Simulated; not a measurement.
# CuO (Tenorite) (Cc): a series of runs

Runs on CuO (Tenorite). Level: PBEsol. Tasks: density of states, phonons.

All numbers are computed with an electronic-structure code; they aren't measurements. Logs are shortened: lines on timing, memory, paths and dates and some standing lists are left out, and cuts for length are marked.

## 1. Starting point

The structure is monoclinic, space group Cc (No. 9). Conventional cell: a = 4.689 Å, b = 3.427 Å, c = 5.132 Å, α = 90.00°, β = 99.65°, γ = 90.00°. Cu (site symmetry 1) has 4 O at 1.91 to 2.02 Å as nearest neighbours. Around O (site symmetry 1) lie 4 Cu at 1.91 to 2.02 Å.

## 2. Density of states, PBEsol

The input, input.yaml:

```yaml
crystal:
  lattice:
    - [2.34465, -1.7134, 0.0]
    - [2.34465, 1.7134, 0.0]
    - [-0.8605543552, 0.0, 5.0594363927]
  atoms:
    - { symbol: Cu, position: [0.4968, 0.0032, 0.5] }
    - { symbol: Cu, position: [0.0032, 0.4968, 0.0] }
    - { symbol: O, position: [0.4056, 0.5714, 0.7537] }
    - { symbol: O, position: [0.5714, 0.4056, 0.2537] }
kpoints:
  mp_grid: { grid: [10, 10, 5] }
scf:
  occupations: { method: fermi_dirac, width: 0.05 }
hamiltonian:
  xc: pbesol
  pseudopotentials: { kind: all_electron, datasets: crystal }
output:
  forces: true
  stress: true
  eigenvalues: true
  dos: { projected: false, de: 0.2, e_range: [-10, 8] }
  elf: true
  volumetric_format: npy
```

Potentials or basis: all-electron PAW datasets made for the crystal.

Command:

```console
dft run input.yaml --threads 2 --pin off --max-ram 8192MiB --backend cpu --events-out ev --progress --plain --runs-dir out
```

The log of the run:

```text
Warning: RAYON_NUM_THREADS=2 ignored (pool sized by the plan → 2); use --threads N
hamiltonian.pseudopotentials.datasets: crystal makes datasets for this crystal and solves the spheres of its atoms anew in each pass: cutoff 520.0 eV, the density's 2080.0 eV; for an error of 0.50 meV an atom under PBE, 2.0 meV for the cell; an energy difference from a run of another recipe may be off by several times the error for the cell, under r2SCAN by more, where some 0.1 meV an atom stays at smaller errors; O in spheres of 0.873 Å, 6 of its electrons in bands; Cu in spheres of 1.032 Å, 11 of its electrons in bands, 8 on its site; only band paths and densities of states list, in semicore columns, the levels of the semicore shells that are solved separately: 3s of Cu, 3p of Cu
Engine: dft, x86_64-unknown-linux-gnu
Pseudopotentials: kind: all_electron
Pseudopotential: Cu, paw, valence charge 19, recommended cutoff 520 eV (normal), crystal/all_electron/pbesol/scalar/gaussian/Cu, Koelling and Harmon's equation, gaussian nucleus
Pseudopotential: O, paw, valence charge 6, recommended cutoff 520 eV (normal), crystal/all_electron/pbesol/scalar/gaussian/O, Koelling and Harmon's equation, gaussian nucleus
Functional definition: PBEsol
  exchange = pbesol_x
  correlation = pbesol_c
Crystal: 4 atoms, lattice volume = 40.651 Å³
Basis set: ecut = 520 eV, 1129 PW (Γ), exchange–correlation on 48×48×80 points (8 copies of the dense FFT grid, shifted against one another)
Bands: 21, of which v1, the nominal top of the filled ones, is band 17 counted from 1 (16 counted from 0)
Symmetry: 2 space group operations
Space group: Cc (ITA 9), of the structure as read, at distance tolerance 3.4e-5 Å
k-points: 141 of 500 (time reversal used)
Non-local potential: Cu, projectors of the file, l = 0: 1, l = 1: 1, l = 2: 2
Non-local potential: O, projectors of the file, l = 0: 1, l = 1: 2
PAW form: soft (Blöchl's): semilocal exchange-correlation on the pseudo side does not see the compensation charge
PAW one-centre angular grid: Cu, 590 points (default); XC on its mesh's 1831 points in the sphere
PAW one-centre angular grid: O, 110 points (default); XC on its mesh's 1899 points in the sphere
Initial density: superposition of atomic densities (neutral atoms: chi_scale 0, normalization atom)
Initial wavefunctions: pseudopotential atomic-orbital guess
Functional: x = pbesol(κ = 0.804, μ = 0.12345679012345678), c = pbesol(β = 0.046)
iter 1 solved again at ethr=8.32e-2 eV; its pass at ethr=1.00e-1 eV (dr2=2.83e1 eV) is discarded
SCF iter   1: F=—  HF=-94082.382299 eV  |F-HF|=—  |Δ(HF+E_count)|=         —  Δρ=2.80e-1  dr2=2.88e1  ethr=8.32e-2  ⟨swp⟩=2.0  Hψ=15030  notcnv=0
preconditioner: auto → Kerker (q_TF=auto, 2.648 Å⁻¹)  [metal: Δε(μ)=0.006 eV  Ē_g=9.864 eV  σ=0.050 eV  W_gap=0.03  n_scr=12 (ndim 8)  ℏωp=34.0 eV  f_vac=0.000  D(μ)=4.04/eV (n_scr^D=48)]
SCF iter   2: F=—  HF=-94078.451577 eV  |F-HF|=—  |Δ(HF+E_count)|=    3.93e0  Δρ=1.39e-1  dr2=3.74e0  ethr=8.32e-2  ⟨swp⟩=3.1  Hψ=7769  notcnv=0  defer=4
SCF iter   3: F=—  HF=-94076.770172 eV  |F-HF|=—  |Δ(HF+E_count)|=    1.68e0  Δρ=4.65e-2  dr2=9.06e-1  ethr=1.10e-2  ⟨swp⟩=3.0  Hψ=7580  notcnv=0  defer=1
SCF iter   4: F=—  HF=-94076.545145 eV  |F-HF|=—  |Δ(HF+E_count)|=   2.25e-1  Δρ=2.43e-2  dr2=9.77e-2  ethr=2.67e-3  ⟨swp⟩=2.7  Hψ=6054  notcnv=0  defer=7
SCF iter   5: F=—  HF=-94076.536359 eV  |F-HF|=—  |Δ(HF+E_count)|=   8.79e-3  Δρ=1.25e-2  dr2=3.07e-2  ethr=2.87e-4  ⟨swp⟩=2.4  Hψ=7386  notcnv=0  defer=33
iter 6 solved again at ethr=3.44e-6 eV; its pass at ethr=9.03e-5 eV (dr2=1.17e-3 eV) is discarded
SCF iter   6: F=—  HF=-94076.534835 eV  |F-HF|=—  |Δ(HF+E_count)|=   1.52e-3  Δρ=2.07e-3  dr2=1.19e-3  ethr=3.44e-6  ⟨swp⟩=2.3  Hψ=12893  notcnv=0  defer=17
SCF iter   7: F=—  HF=-94076.534646 eV  |F-HF|=—  |Δ(HF+E_count)|=   1.89e-4  Δρ=5.76e-4  dr2=1.69e-4  ethr=3.44e-6  ⟨swp⟩=2.2  Hψ=5505  notcnv=0  defer=8
SCF iter   8: F=—  HF=-94076.534671 eV  |F-HF|=—  |Δ(HF+E_count)|=   2.53e-5  Δρ=4.40e-4  dr2=5.80e-5  ethr=4.96e-7  ⟨swp⟩=2.5  Hψ=5542  notcnv=0  defer=8
SCF iter   9: F=—  HF=-94076.534664 eV  |F-HF|=—  |Δ(HF+E_count)|=   7.31e-6  Δρ=4.40e-5  dr2=8.10e-7  ethr=1.70e-7  ⟨swp⟩=3.1  Hψ=6141  notcnv=0  defer=4
SCF iter  10: F=—  HF=-94076.534664 eV  |F-HF|=—  |Δ(HF+E_count)|=   1.61e-7  Δρ=3.81e-5  dr2=5.11e-7  ethr=2.38e-9  ⟨swp⟩=3.0  Hψ=6794  notcnv=0  defer=4
SCF iter  11: F=-94076.534664 eV  HF=-94076.534664 eV  |F-HF|=4.79e-9  |Δ(HF+E_count)|=   6.28e-8  Δρ=5.35e-6  dr2=1.20e-8  ethr=1.50e-9  ⟨swp⟩=2.0  Hψ=5479  notcnv=0  defer=2
SCF 1 converged in 11 iterations: F = -94076.534667 eV  dr2 = 1.20e-8
  Residual-converged pass: ⟨swp⟩=3.6  Hψ=7933  notcnv=0  max |occ|·‖R‖ = 6.6e-6 eV (tolerance 6.7e-6 eV)  dr2=1.04e-8  dr2_onsite=3.60e-9  max |Δocc| = 2.7e-10
SCF converged after 11 iterations
Free energy (F): -94076.534667 eV
Harris-Foulkes:  -94076.534667 eV  (|F-HF|=4.79e-9)
Internal energy: -94076.515538 eV  (E = F + TS)
E sigma→0 (E₀):  -94076.525103 eV
Entropy (-TS):   -0.019129 eV (-4.782 meV/atom)
Past the cutoff: the bands carry plane waves up to 1.75 times it, of which those up to 1.5 times it add -0.000144 eV an atom, each by itself; the spheres take 0.000121 eV an atom off the energy for waves past 1.75 times it
By the cutoff:   a pressure is off by up to 0.007 GPa (1.2 times the spheres' own share and the shells' term, over an atom's volume, and 0.004 GPa: a bound that held against runs at twice the plane waves)
Past the cutoffs: a stress includes 0.0033 GPa for waves and charges beyond them, in addition to the slope of what the spheres take
In the spheres:  the bands' charges fall short by 2.4e-6 e at most (sound up to 1e-3), those of shells solved beside the bands by 1.5e-7 e (sound up to 5e-4)
Fermi energy:    11.969337 eV
--- Per-component energies (eV) ---
  E_band       = 230.454637
  E_kinetic    = 709.680926
  E_local      = -7715.355025  (includes V_loc(G=0)·N_el)
  E_nonlocal   = 349.083261
  E_hartree    = 3706.937607
  E_xc         = -276.584393
  E_vxc        = -332.893205  (∫ρ·V_xc dr)
  E_paw        = -97023.654859  (= ΣΔE_a)
  E_vpaw       = -13124.143534  (= ΣTr[D̂ρ^β])
  E_ewald      = -6756.837377
  E_smearing   = -0.019129  (= −TS)
  E_closure    = 12930.214323  (closes the sum)
  Σ components = -94076.534667   (vs F -94076.534667, Δ=0.00e0)
  The terms above E_closure are by the made datasets' own strengths, without shells solved beside the bands.
--- Forces (eV/Å), atoms counted from 1 ---
  atom   1  Cu    -0.59907673    -0.32072487     0.22848273
  atom   2  Cu    -0.59907673     0.32072487     0.22848273
  atom   3  O      0.59906897    -0.40191945    -0.22847905
  atom   4  O      0.59906897     0.40191945    -0.22847905
  max |Σ_I F_I| component: 1.55e-5 eV/Å
--- Stress (GPa, compression-positive) ---
       -3.211790       0.000000      -1.101154
        0.000000      -0.517505       0.000000
       -1.101154       0.000000      -4.463536
  P = ⅓ Tr σ = -2.7309 GPa (-27.309 kbar)
  It holds what live shells' own plane waves past their cutoff add
--- Band table (eV; the first three rows and the last of 141) ---
  k-point 0: bands = ["-7.9187", "-6.5667", "3.7299", "6.3811", "6.7465", "8.5678", "8.6469", "8.7223", "8.9049", "9.2006", "9.2798", "9.4527", "9.6547", "9.7674", "9.8455", "10.3457", "12.1883", "12.8937", "13.5806"]
  k-point 1: bands = ["-7.8099", "-6.7225", "4.1094", "6.4657", "6.7659", "7.9373", "8.3314", "8.4001", "8.9833", "9.1487", "9.4535", "9.5173", "9.7138", "9.8997", "10.1366", "10.2434", "12.1560", "12.7451", "14.1173"]
  k-point 2: bands = ["-7.5088", "-7.0972", "5.1269", "6.4345", "6.6853", "6.9491", "7.9199", "7.9645", "9.1533", "9.2394", "9.5541", "9.5912", "9.6760", "9.8774", "10.3831", "10.5016", "12.1229", "12.3872", "15.2195"]
  k-point 140: bands = ["-6.4967", "-6.3865", "5.0617", "5.5641", "6.2651", "6.3378", "6.7600", "7.1513", "9.1254", "9.4197", "9.7376", "9.7597", "10.2427", "10.2527", "10.6415", "10.7337", "11.2841", "11.9284", "16.4791"]
```

Wall time 31 s (2 threads of AMD EPYC 7R43 (Zen 3), shared host); peak memory 1.3 GiB.

What came out:

```
Free energy            : -94076.5347 eV
Pressure               : -2.7 GPa
Largest force          : 0.757 eV/Å
Band gap on the k mesh : none (metal or under the smearing width)
```

Forces in eV/Å, atoms in the order of the input:
```
Cu  -0.599 -0.321  0.228
Cu  -0.599  0.321  0.228
O    0.599 -0.402 -0.228
O    0.599  0.402 -0.228
```

States per cell in windows of 1 eV (zero at the Fermi level; states under -8 eV left out):
```csv
from (eV),total
-8.0,1.17
-7.0,2.62
-6.0,4.49
-5.0,2.85
-4.0,1.03
-3.0,9.57
-2.0,6.32
-1.0,1.92
0.0,2.01
1.0,0.01
2.0,0.10
3.0,0.30
4.0,0.97
5.0,1.44
6.0,1.19
7.0,0.30
```

Caveat: the program warned that the printed levels may be off, so bands, gaps and densities of states are rough; the run has no spin polarisation; semilocal functionals often make such compounds metallic where correlation or magnetic order opens a gap, which also shifts bond lengths. With open d or f shells a metallic result of PBEsol can be an artefact of self-interaction; +U or a hybrid may open a gap.

(Part 1 of 2 ends here.)
